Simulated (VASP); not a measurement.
# CdI₂: convergence, band structure

CdI₂, P-3m1 (no. 164), 3 atoms in the cell. LAK; PAW potentials I, Cd (PBE set). VASP 6.6.1.

Wanted: band energies at the path's corners within 0.02 eV; gap on the path within 0.01 eV.

What the run is for: bands; Route: KPOINTS_OPT.

Caution: the series after EDIFF ran at its loose choice, so their scatter is partly unfinished convergence.

Band energies at the path's corners: the two highest filled and two next bands alone, counted from the valence top.

POSCAR:
```
CdI2
1.0
    4.2440000000      0.0000000000      0.0000000000
   -2.1220000000      3.6754118137      0.0000000000
    0.0000000000      0.0000000000      6.8590000000
I Cd
2 1
Direct
    0.6666666667      0.3333333333      0.7508000000
    0.3333333333      0.6666666667      0.2492000000
    0.0000000000      0.0000000000      0.0000000000
```

The series start from Plane-wave cutoff (eV): 320; k-point mesh: 5 × 5 × 3; k points a path segment: 12; Electronic threshold (eV): 1e-6; Precision mode (PREC): Accurate; Bands in all (NBANDS): 26. Each series keeps the choices made before it, and each single choice may use up half of a tolerance.

## Plane-wave cutoff (eV)

| Plane-wave cutoff (eV) | Band energies at the path's corners, largest deviation (eV) | Gap on the path (eV) |
|---|---|---|
| 220 | 0.015 | 3.009 |
| 280 | 0.009 | 3.015 |
| 320 | 0.008 | 3.016 |
| 360 | 0.006 | 3.018 |
| 440 | 0.001 | 3.022 |
| 550 (reference) | 0.000 | 3.023 |

Chosen: 440, the loosest value from which every tighter one stays within half of the tolerance.

## k-point mesh

| k-point mesh | Band energies at the path's corners, largest deviation (eV) | Gap on the path (eV) |
|---|---|---|
| 2 × 2 × 1 | 0.053 | 2.959 |
| 3 × 3 × 2 | 0.030 | 3.006 |
| 4 × 4 × 2 | 0.025 | 3.020 |
| 5 × 5 × 3 | 0.024 | 3.022 |
| 6 × 6 × 4 | 0.017 | 3.023 |
| 8 × 8 × 4 | 0.001 | 3.023 |
| 9 × 9 × 5 (reference) | 0.000 | 3.023 |

Chosen: 8 × 8 × 4.

## k points a path segment

| k points a path segment | Band energies at the path's corners, largest deviation (eV) | Gap on the path (eV) |
|---|---|---|
| 5 | 0.000 | 3.023 |
| 8 | 0.000 | 3.024 |
| 12 | 0.000 | 3.023 |
| 20 | 0.000 | 3.023 |
| 32 (reference) | 0.000 | 3.023 |

Chosen: 5.

## Electronic threshold (eV)

| Electronic threshold (eV) | Band energies at the path's corners, largest deviation (eV) | Gap on the path (eV) | Time (s) |
|---|---|---|---|
| 0.001 | 0.003 | 3.026 | 218 |
| 0.0001 | 0.005 | 3.025 | 246 |
| 1e-5 | 0.001 | 3.023 | 303 |
| 1e-6 | 0.000 | 3.023 | 316 |
| 1e-7 (reference) | 0.000 | 3.023 | 381 |

Chosen: 0.001.

## Precision mode (PREC)

| Precision mode (PREC) | Band energies at the path's corners, largest deviation (eV) | Gap on the path (eV) |
|---|---|---|
| SingleN | 0.010 | 3.030 |
| Normal | 0.000 | 3.026 |
| Accurate (reference) | 0.000 | 3.026 |

Chosen: Normal.

## Bands in all (NBANDS)

| Bands in all (NBANDS) | Band energies at the path's corners, largest deviation (eV) | Gap on the path (eV) |
|---|---|---|
| 15 | 0.035 | 3.020 |
| 16 | 0.005 | 3.023 |
| 17 | 0.003 | 3.023 |
| 19 | 0.005 | 3.024 |
| 26 | 0.006 | 3.026 |
| 36 (reference) | 0.000 | 3.020 |

Chosen: 36; the next looser run is off by more than half of the tolerance, so convergence isn't shown beyond this value.

All of these runs have EDIFF = 0.001, as chosen above, so part of the differences may be unfinished self-consistency or another electronic state.

## All choices together

| Input | Band energies at the path's corners, largest deviation (eV) | Gap on the path (eV) |
|---|---|---|
| the program's defaults (naive) | 0.026 | 3.009 |
| chosen settings | 0.005 | 3.020 |
| reference settings throughout | 0.000 | 3.024 |

The tolerance is met.

## The input

INCAR:
```
SYSTEM = CdI2
METAGGA  = LAK            ! meta-GGA
ISMEAR   = 0              ! smearing method
SIGMA    = 0.03           ! smearing width, eV
LWAVE    = .False.        ! write WAVECAR
LCHARG   = .False.        ! write CHGCAR
NBANDS   = 36             ! bands
PREC     = Normal         ! precision mode
LASPH    = .True.         ! aspherical terms in the spheres
LREAL    = .False.        ! projectors in reciprocal space
ALGO     = Normal         ! electronic algorithm
EDIFF    = 0.001          ! SCF threshold, eV
NELM     = 120            ! most SCF steps
GGA_COMPAT= .False.      
ENCUT    = 440            ! plane-wave cutoff, eV
EFERMI   = MIDGAP       
LMIXTAU  = .True.        
```

KPOINTS:
```
Automatic mesh
0
Gamma
  8 8 4
  0 0 0
```

KPOINTS_OPT:
```
path GMKGALHA,LM,KH
5
line-mode
reciprocal
 0.0000000000  0.0000000000  0.0000000000  G
 0.5000000000  0.0000000000  0.0000000000  M

 0.5000000000  0.0000000000  0.0000000000  M
 0.3333333333  0.3333333333  0.0000000000  K

 0.3333333333  0.3333333333  0.0000000000  K
 0.0000000000  0.0000000000  0.0000000000  G

 0.0000000000  0.0000000000  0.0000000000  G
 0.0000000000  0.0000000000  0.5000000000  A

 0.0000000000  0.0000000000  0.5000000000  A
 0.5000000000  0.0000000000  0.5000000000  L

 0.5000000000  0.0000000000  0.5000000000  L
 0.3333333333  0.3333333333  0.5000000000  H

 0.3333333333  0.3333333333  0.5000000000  H
 0.0000000000  0.0000000000  0.5000000000  A

 0.5000000000  0.0000000000  0.5000000000  L
 0.5000000000  0.0000000000  0.0000000000  M

 0.3333333333  0.3333333333  0.0000000000  K
 0.3333333333  0.3333333333  0.5000000000  H
```

Commands:
```
cat potpaw_PBE.64/I/POTCAR potpaw_PBE.64/Cd/POTCAR > POTCAR
mpirun -np 1 vasp_std > vasp.out
```

Limits: Spin-orbit coupling is off, though it shifts bands of the heavy elements by a tenth of an eV or more; 5 points a segment give these numbers, but are too few to draw the bands.

The chosen input took VASP 6.6.1 141 s on 1 core (Intel Xeon 6975P-C (Granite Rapids)), a shared host.

## An input that fails: one k point for a small cell

It runs to its end, but against the unchanged starting input it is off by 0.563 eV in the band energies at the path's corners, 0.527 eV in the gap on the path.

k mesh: 5 × 5 × 3 becomes 1 × 1 × 1.

Changes against the starting input:
```
- NELM = 120
+ NELM = 75
```
